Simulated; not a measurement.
A relaxation computed with an electronic-structure code, from input to last step.

```yaml
crystal:
  lattice:
    - [0.0, -6.3365469518, 4.4631407588]
    - [0.0, 6.3365469518, 4.4631407588]
    - [-6.3365469518, 0.0, -4.4631407588]
  atoms:
    - { symbol: Al, position: [0.4891106961, 0.2548234049, 0.2418803756] }
    - { symbol: Al, position: [0.250932705, 0.4972617551, 0.2441091575], spin: 0.091 }
    - { symbol: Al, position: [0.7435543611, 0.0037871778, 0.2419029616] }
    - { symbol: Al, position: [0.9964135454, 0.7509148818, 0.2419013676] }
    - { symbol: Al, position: [0.7430942439, 0.5002560896, 0.7351293492] }
    - { symbol: Al, position: [0.9991562144, 0.2549127175, 0.748033367], spin: 0.091 }
    - { symbol: Al, position: [0.4928751923, 0.7504467902, 0.7351291107] }
    - { symbol: Al, position: [0.2498145474, 0.0070052103, 0.7486655796] }
    - { symbol: Ga, position: [0.739495408, 0.2504701354, -0.0081836572] }
    - { symbol: Ga, position: [0.4934880087, 0.4974986471, -0.0520571499], spin: 0.091 }
    - { symbol: Ga, position: [-0.0018793465, 0.0054862911, -8.05059e-05] }
    - { symbol: Ga, position: [0.2465398775, 0.7509528651, -0.0028402098], spin: 0.091 }
    - { symbol: Ga, position: [-0.0104211332, 0.5005413517, 0.4919646531] }
    - { symbol: Ga, position: [0.2401160724, 0.2474834223, 0.4838978441] }
    - { symbol: Ga, position: [0.778565441, 0.7859231444, 0.5270781277] }
    - { symbol: Ga, position: [0.4931849707, -0.003053814, 0.491966311] }
    - { symbol: "N", position: [0.7336551973, 0.2468416329, 0.2418931348] }
    - { symbol: "N", position: [0.5277776604, 0.5336751353, 0.3580024104], spin: 0.091 }
    - { symbol: "N", position: [0.985237133, 0.9925953016, 0.2419240874] }
    - { symbol: "N", position: [0.2348708545, 0.7428804395, 0.2422478282], spin: 0.091 }
    - { symbol: "N", position: [0.9913945434, 0.4942191502, 0.7405657207], spin: 0.091 }
    - { symbol: "N", position: [0.2298511434, 0.2394751326, 0.7251690566], spin: 0.091 }
    - { symbol: "N", position: [0.7477924513, 0.7551683277, 0.7605913993] }
    - { symbol: "N", position: [0.4874344461, 0.9948239875, 0.7418867122] }
    - { symbol: "N", position: [0.4959726645, 0.2469456234, 0.4921057086] }
    - { symbol: "N", position: [0.2395716319, 0.5033196059, 0.4920918102] }
    - { symbol: "N", position: [0.7550371791, 0.0172194325, 0.4959629962] }
    - { symbol: "N", position: [0.0098581183, 0.762385768, 0.4959617241] }
    - { symbol: "N", position: [0.7558108015, 0.5083325187, 0.987810526] }
    - { symbol: "N", position: [-0.0084404489, 0.2556528163, 0.9896472318], spin: 0.091 }
    - { symbol: "N", position: [0.5001702126, 0.7594337414, 0.9855095133], spin: 0.091 }
    - { symbol: "N", position: [0.2457368496, -0.003281234, 0.9916959465] }
    - { symbol: "N", position: [0.4088980172, 0.4216991186, 0.1269191272], spin: 0.091 }
  host:
    lattice:
      - [3.1682734759, 0.0, 0.0]
      - [0.0, 3.1682734759, 0.0]
      - [0.0, 0.0, 4.4631407588]
    atoms:
      - { symbol: Al, position: [0.5, 0.5, 0.5] }
      - { symbol: Ga, position: [0.0, 0.0, 0.0] }
      - { symbol: "N", position: [0.5, 0.0, 0.7382749162] }
      - { symbol: "N", position: [0.0, 0.5, 0.2617250838] }
total_charge: -2
basis:
  ecutwfc: 420
  xc_grid: 2
kpoints:
  mp_grid: { grid: [2, 2, 2], shift: [0.5, 0.5, 0.5] }
hamiltonian:
  xc: pbe
scf:
  occupations: { method: gaussian, width: 0.01 }
output:
  forces: true
  stress: false
  eigenvalues: true
  populations: true
  charged_corrections:
    defect_position: [0.25, 0.5, 0.0]
    epsilon: [[9.6244, 0.0, 0.0], [0.0, 9.6244, 0.0], [0.0, 0.0, 9.6691]]
  write_density: true
  write_potential: true
  elf: true
  volumetric_format: npy
magnetization:
  spin_polarized: true
relax:
  adjacent_minimum: "off"
  f_tol: 0.025
  max_steps: 45
```

```bash
dft run input.yaml --threads 4 --pin off --max-ram 10240MiB --backend cpu --events-out ev --progress --plain --runs-dir out
```

The calculation used an electronic-structure code, DFT PBE, scalar-relativistic, plane waves, PAW.

The cell holds a point defect: N interstitial, charge −2.

Of 5 frames 5 are shown, positions in Å and forces in eV/Å; the SCF threshold varies from step to step.

```xyz
33
Lattice="0.0000 -6.3365 4.4631 0.0000 6.3365 4.4631 -6.3365 0.0000 -4.4631" Properties=species:S:1:pos:R:3:forces:R:3 pbc="T T T" step=1 free_energy_over_end_meV_per_atom=7.21
Al   -1.5327   -1.4846    2.2407    0.0653   -0.1037   -0.2321
Al   -1.5468    1.5609    2.2498    0.2086    0.8866   -0.4554
Al   -1.5328   -4.6876    2.2558    0.1658    0.2158   -0.3863
Al   -1.5328   -1.5556    6.7189   -0.0379    0.0505   -0.4831
Al   -4.6582   -1.5388    2.2683   -0.0078    0.0940   -0.0754
Al   -4.7399   -4.7159    2.2585    0.0340   -0.1878   -0.0103
Al   -4.6582    1.6321    2.2681   -0.0094   -0.4418   -0.3648
Al   -4.7440   -1.5386   -2.1952    0.0630    0.5409   -0.3260
Ga    0.0519   -3.0987    4.4549   -0.2371   -0.1622    0.4442
Ga    0.3299    0.0254    4.6553   -0.4423    0.3002   -0.4001
Ga    0.0005    0.0467    0.0165    0.3623    0.1392    0.4612
Ga    0.0180    3.1962    4.4646    0.2400   -0.2625    0.1061
Ga   -3.1174    3.2377   -0.0082    0.2202   -0.0108    0.3605
Ga   -3.0662    0.0467    0.0165   -0.3310    0.0351    0.3211
Ga   -3.3399    0.0466    4.6301   -0.4958   -0.0427    0.3672
Ga   -3.1174   -3.1444   -0.0082    0.2630    0.0407    0.2655
N    -1.5328   -3.0847    3.2965    0.0778    0.0144   -0.0656
N    -2.2685    0.0374    3.1396   -0.8184   -0.0815    0.3119
N    -1.5330    0.0466    7.7476   -0.0111    0.0680   -0.1052
N    -1.5350    3.2190    3.2827   -0.1609   -0.7938    0.1106
N    -4.6926   -3.1504    3.3253   -0.2979    0.5008   -0.3391
N    -4.5951    0.0610   -1.1419    0.3858   -0.4317   -0.4646
N    -4.8195    0.0467    3.3133    0.0065   -0.0198   -0.1981
N    -4.7010    3.2151    3.3044   -0.0121    0.0155   -0.0302
N    -3.1183   -1.5780    1.1194    0.0655   -0.1584    0.0598
N    -3.1182    1.6713    1.1194    0.1796    0.1163    0.1445
N    -3.1427   -4.6752    1.2331    0.2825    0.2010   -0.0212
N    -3.1427    4.7684    1.2331    0.1568   -0.1798    0.0935
N    -6.2593   -1.5682    1.2333   -0.1475   -0.4312    0.1557
N    -6.2709    1.6734   -3.3136   -0.3968    0.1820   -0.5561
N    -6.2447    1.6428    1.2233   -0.4788    0.5095    0.3161
N    -6.2839   -1.5779   -3.3440   -0.1300   -0.0622    0.1944
N    -0.8042    0.0811    3.1406    1.2379   -0.5402    0.8013
33
Lattice="0.0000 -6.3365 4.4631 0.0000 6.3365 4.4631 -6.3365 0.0000 -4.4631" Properties=species:S:1:pos:R:3:forces:R:3 pbc="T T T" step=2 free_energy_over_end_meV_per_atom=2.56
Al   -1.5353   -1.4814    2.2491    0.0412   -0.0838   -0.1026
Al   -1.5318    1.5552    2.2524    0.0704    0.6498   -0.2348
Al   -1.5354   -4.6823    2.2534    0.0981    0.1245   -0.2045
Al   -1.5326   -1.5685    6.7193   -0.0123    0.0959   -0.3159
Al   -4.6611   -1.5251    2.2501   -0.0078    0.0759   -0.0018
Al   -4.7454   -4.7157    2.2501    0.1096   -0.1692    0.0067
Al   -4.6590    1.6259    2.2525    0.0133   -0.2848   -0.1140
Al   -4.7412   -1.5323   -2.2118    0.0365    0.3432   -0.0890
Ga    0.0473   -3.0992    4.4543   -0.1343   -0.0381    0.1864
Ga    0.3357    0.0389    4.6602   -0.2440    0.1358   -0.2142
Ga    0.0081    0.0432    0.0263    0.2065    0.0855    0.2121
Ga    0.0308    3.1935    4.4609    0.1007   -0.1311    0.0338
Ga   -3.1170    3.2345   -0.0070    0.2101    0.0372    0.1724
Ga   -3.0715    0.0493    0.0273   -0.2169    0.0004    0.1329
Ga   -3.3700    0.0455    4.6490   -0.2661   -0.0064    0.1832
Ga   -3.1121   -3.1430   -0.0054    0.1460   -0.0204    0.0854
N    -1.5335   -3.0837    3.2959    0.0212   -0.0133   -0.0192
N    -2.2739    0.0383    3.1676   -0.4789   -0.0483    0.1052
N    -1.5326    0.0451    7.7483   -0.0054    0.0195   -0.0437
N    -1.5319    3.1947    3.2877   -0.0835   -0.4546    0.0827
N    -4.6939   -3.1311    3.3026   -0.2194    0.2177   -0.0518
N    -4.5834    0.0540   -1.1556    0.2065   -0.1900   -0.3118
N    -4.8259    0.0487    3.3039    0.0275   -0.0278   -0.1625
N    -4.6998    3.2158    3.2945   -0.0031    0.0076    0.0763
N    -3.1117   -1.5805    1.1215    0.0688   -0.0680    0.0347
N    -3.1031    1.6756    1.1282    0.0402    0.0419    0.0060
N    -3.1408   -4.6669    1.2342    0.2009    0.1684   -0.0114
N    -3.1360    4.7585    1.2334    0.0905   -0.1699    0.0509
N    -6.2669   -1.5729    1.2284   -0.1015   -0.3365    0.1326
N    -6.2781    1.6770   -3.3318   -0.3013    0.0427   -0.2049
N    -6.2579    1.6619    1.2302   -0.2712    0.3247    0.1335
N    -6.2929   -1.5847   -3.3381   -0.0776    0.0103    0.0789
N    -0.7956    0.0684    3.1670    0.7330   -0.3387    0.3696
33
Lattice="0.0000 -6.3365 4.4631 0.0000 6.3365 4.4631 -6.3365 0.0000 -4.4631" Properties=species:S:1:pos:R:3:forces:R:3 pbc="T T T" step=3 free_energy_over_end_meV_per_atom=0.08
Al   -1.5325   -1.4781    2.2575    0.0026   -0.0435   -0.0141
Al   -1.5317    1.5712    2.2576   -0.0026    0.0373   -0.0133
Al   -1.5321   -4.6779    2.2498    0.0016    0.0004   -0.0070
Al   -1.5317   -1.5658    6.7129   -0.0026   -0.0022   -0.0071
Al   -4.6623   -1.5237    2.2382   -0.0146    0.0400    0.0010
Al   -4.7381   -4.7198    2.2381    0.0129   -0.0413    0.0011
Al   -4.6620    1.6159    2.2382   -0.0168   -0.0381   -0.0014
Al   -4.7385   -1.5236   -2.2251    0.0174    0.0408    0.0002
Ga    0.0375   -3.1040    4.4537    0.0242    0.0243    0.0101
Ga    0.3432    0.0461    4.6649   -0.0609    0.0026    0.0688
Ga    0.0223    0.0464    0.0404    0.0074    0.0000   -0.0038
Ga    0.0375    3.1965    4.4546    0.0258   -0.0244    0.0036
Ga   -3.1015    3.2326   -0.0086   -0.0250    0.0232    0.0044
Ga   -3.0863    0.0463    0.0395   -0.0074    0.0004    0.0018
Ga   -3.4069    0.0465    4.6651    0.0549   -0.0030    0.0706
Ga   -3.1014   -3.1397   -0.0092   -0.0258   -0.0244    0.0071
N    -1.5322   -3.0853    3.2932    0.0013    0.0130   -0.0118
N    -2.2783    0.0456    3.1893   -0.2298    0.0083    0.0042
N    -1.5318    0.0463    7.7559   -0.0008    0.0014   -0.0204
N    -1.5319    3.1781    3.2932    0.0001   -0.0125   -0.0105
N    -4.7003   -3.1219    3.2977    0.0008    0.0025    0.0039
N    -4.5657    0.0466   -1.1803   -0.0409   -0.0030   -0.0564
N    -4.8351    0.0462    3.2834    0.0435   -0.0012   -0.0568
N    -4.7002    3.2145    3.2972    0.0005    0.0005    0.0038
N    -3.0999   -1.5869    1.1267    0.0123    0.0323    0.0100
N    -3.0994    1.6794    1.1271    0.0121   -0.0313    0.0089
N    -3.1253   -4.6460    1.2325   -0.0027   -0.0229   -0.0058
N    -3.1252    4.7389    1.2328   -0.0064    0.0243   -0.0040
N    -6.2753   -1.5978    1.2324    0.0066    0.0222   -0.0054
N    -6.3007    1.6799   -3.3361   -0.0130   -0.0325    0.0078
N    -6.2752    1.6901    1.2327    0.0057   -0.0209   -0.0039
N    -6.3011   -1.5870   -3.3360   -0.0127    0.0330    0.0114
N    -0.7861    0.0470    3.1893    0.2325   -0.0042    0.0038
33
Lattice="0.0000 -6.3365 4.4631 0.0000 6.3365 4.4631 -6.3365 0.0000 -4.4631" Properties=species:S:1:pos:R:3:forces:R:3 pbc="T T T" step=4 free_energy_over_end_meV_per_atom=0.01
Al   -1.5321   -1.4780    2.2566    0.0005    0.0066    0.0014
Al   -1.5320    1.5707    2.2565   -0.0003   -0.0062    0.0017
Al   -1.5319   -4.6755    2.2516   -0.0011   -0.0046   -0.0029
Al   -1.5321   -1.5683    6.7148    0.0007    0.0051   -0.0033
Al   -4.6611   -1.5210    2.2375    0.0078   -0.0069    0.0033
Al   -4.7394   -4.7229    2.2376   -0.0077    0.0065    0.0028
Al   -4.6611    1.6136    2.2375    0.0085    0.0076    0.0038
Al   -4.7394   -1.5209   -2.2255   -0.0085   -0.0071    0.0027
Ga    0.0395   -3.1027    4.4547    0.0007    0.0021    0.0001
Ga    0.3373    0.0465    4.6718   -0.0146   -0.0007   -0.0052
Ga    0.0255    0.0464    0.0353   -0.0098    0.0000    0.0006
Ga    0.0394    3.1955    4.4547    0.0005   -0.0021   -0.0006
Ga   -3.1033    3.2339   -0.0084   -0.0013    0.0018   -0.0010
Ga   -3.0895    0.0463    0.0353    0.0097    0.0005    0.0007
Ga   -3.4016    0.0464    4.6719    0.0150   -0.0004   -0.0050
Ga   -3.1034   -3.1412   -0.0085   -0.0010   -0.0021   -0.0002
N    -1.5319   -3.0826    3.2937   -0.0011   -0.0050    0.0045
N    -2.2817    0.0462    3.1900   -0.0625    0.0012   -0.0147
N    -1.5320    0.0464    7.7532    0.0008   -0.0005   -0.0037
N    -1.5320    3.1753    3.2936    0.0009    0.0049    0.0054
N    -4.7002   -3.1219    3.2964   -0.0003    0.0002   -0.0024
N    -4.5725    0.0463   -1.1816    0.0262    0.0006    0.0084
N    -4.8282    0.0463    3.2813   -0.0267    0.0002    0.0094
N    -4.7002    3.2146    3.2964    0.0000   -0.0005   -0.0024
N    -3.0990   -1.5847    1.1249   -0.0019   -0.0024    0.0036
N    -3.0989    1.6774    1.1250   -0.0026    0.0020    0.0035
N    -3.1252   -4.6461    1.2347    0.0015   -0.0022   -0.0011
N    -3.1253    4.7387    1.2347    0.0017    0.0029   -0.0015
N    -6.2754   -1.5978    1.2346   -0.0012    0.0025   -0.0006
N    -6.3015    1.6773   -3.3382    0.0018    0.0033    0.0038
N    -6.2753    1.6906    1.2346   -0.0008   -0.0033   -0.0014
N    -6.3016   -1.5846   -3.3381    0.0018   -0.0028    0.0035
N    -0.7825    0.0465    3.1899    0.0633   -0.0012   -0.0130
33
Lattice="0.0000 -6.3365 4.4631 0.0000 6.3365 4.4631 -6.3365 0.0000 -4.4631" Properties=species:S:1:pos:R:3:forces:R:3 pbc="T T T" step=5 free_energy_over_end_meV_per_atom=0.00
Al   -1.5321   -1.4784    2.2562    0.0003   -0.0070   -0.0014
Al   -1.5320    1.5711    2.2562    0.0000    0.0072   -0.0013
Al   -1.5320   -4.6761    2.2511    0.0001    0.0058    0.0006
Al   -1.5320   -1.5678    6.7142    0.0001   -0.0058    0.0006
Al   -4.6608   -1.5209    2.2384   -0.0041    0.0028   -0.0029
Al   -4.7397   -4.7229    2.2384    0.0039   -0.0030   -0.0023
Al   -4.6607    1.6136    2.2385   -0.0044   -0.0030   -0.0031
Al   -4.7398   -1.5209   -2.2247    0.0039    0.0031   -0.0026
Ga    0.0396   -3.1023    4.4547   -0.0018   -0.0012    0.0017
Ga    0.3359    0.0463    4.6708    0.0129    0.0004    0.0080
Ga    0.0235    0.0463    0.0365    0.0089    0.0001   -0.0003
Ga    0.0396    3.1950    4.4547   -0.0017    0.0014    0.0015
Ga   -3.1036    3.2343   -0.0084    0.0018   -0.0016    0.0015
Ga   -3.0875    0.0464    0.0365   -0.0090   -0.0001   -0.0003
Ga   -3.3999    0.0464    4.6709   -0.0131   -0.0002    0.0077
Ga   -3.1036   -3.1415   -0.0084    0.0018    0.0017    0.0016
N    -1.5320   -3.0833    3.2939    0.0000    0.0026   -0.0006
N    -2.2832    0.0463    3.1872   -0.0075    0.0006   -0.0051
N    -1.5320    0.0464    7.7526    0.0000    0.0001    0.0058
N    -1.5320    3.1760    3.2939    0.0000   -0.0026   -0.0007
N    -4.7003   -3.1219    3.2964    0.0001   -0.0001   -0.0008
N    -4.5703    0.0464   -1.1802   -0.0043    0.0000   -0.0005
N    -4.8303    0.0464    3.2830    0.0050    0.0000   -0.0007
N    -4.7003    3.2146    3.2964    0.0001   -0.0001   -0.0008
N    -3.0994   -1.5854    1.1252    0.0037    0.0023    0.0036
N    -3.0993    1.6782    1.1253    0.0035   -0.0024    0.0034
N    -3.1255   -4.6465    1.2345    0.0033   -0.0035   -0.0035
N    -3.1255    4.7393    1.2346    0.0034    0.0036   -0.0037
N    -6.2750   -1.5972    1.2345   -0.0035    0.0031   -0.0038
N    -6.3012    1.6782   -3.3379   -0.0036   -0.0025    0.0038
N    -6.2750    1.6900    1.2345   -0.0036   -0.0034   -0.0037
N    -6.3012   -1.5855   -3.3379   -0.0034    0.0024    0.0034
N    -0.7809    0.0464    3.1871    0.0073   -0.0006   -0.0050
```

It took 64 s on 4 threads of Intel(R) Xeon(R) Platinum 8488C (Sapphire Rapids), with other jobs on the host, peak memory 1.4 GiB.